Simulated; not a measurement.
# BAsO4 under pressure: fit and missing row

BAsO4, I-4, a = 4.439 Å, c = 6.742 Å. The structure is a COD entry; whether it is the stable form wasn't checked. The program: LDA, PAW, 420 eV, Γ-centred 8×8×8 mesh on 6 atoms, Gaussian smearing 0.02 eV; no spin polarisation. Cell and atoms are relaxed at each pressure, and no other structure is tried, so the rows at high pressure may lie past a change of phase.

```
V (Å³/atom) P (GPa)
          ?    89.97
      7.413    49.98
      8.293    25.00
      9.300    11.99
     10.342     3.97
     10.868     0.99
     11.068     0.01
     11.286    -1.01
```

Problem. Take V0 = 11.068 Å³/atom, count pressures from its P0 = 0.01 GPa, fit the third-order Birch–Murnaghan form to the other rows, and predict the missing volume.

Solution. With the Eulerian strain f = ½[(V0/V)^(2/3) − 1] and y = (P − P0)/[3f(1 + 2f)^(5/2)], the form is the line y = B0 + 1.5 B0 (B0′ − 4) f. Rows (f, y): 0.15316, 55.8; 0.10610, 48.5; 0.06151, 48.6; 0.02313, 51.0; 0.00612, 51.8; -0.00646, 54.4. Means f = 0.05726, y = 51.683; Σ(Δf)² = 0.01944, ΣΔfΔy = 0.07046; the slope is their ratio. y = 51.48 + 3.624 f GPa, so B0 = 51.5 GPa and B0′ = 4 + 2 × (3.624)/(3 × 51.48) = 4.05. P = 89.97 GPa is met at f = 0.22583 (y = 52.30), so V = V0 (1 + 2f)^(−3/2) = 6.328 Å³/atom. The run gave 6.673 Å³/atom, so the fit is 0.345 Å³/atom too low, 7.5 % of the span of the series, against an rms of 0.069 Å³/atom on the fitted rows. The row lies outside the fitted range. The points of y bend away from a line: a fourth-order term fitted to them gives P = 93.06 GPa at this row's volume (the line 73.03, the run 89.97). With a term in f² added B0′ becomes 2.09, so this figure hangs on the form.

The mesh isn't the same in all rows (8×8×8, 10×10×10).

Run times: 15 of the runs behind this (inputs of 6 atoms) took 19 s to 3.1 min of wall time each (median 87 s), on one thread of Arm Neoverse V1 or Arm Neoverse V2. Among them: LDA cell relaxation, 1.9 min. Launch command: `dft run input.yaml --threads 1 --pin off --max-ram 2560MiB --backend cpu --events-out ev --progress --plain --runs-dir out`. The hosts were shared, so the times are rough. The program was a development build.
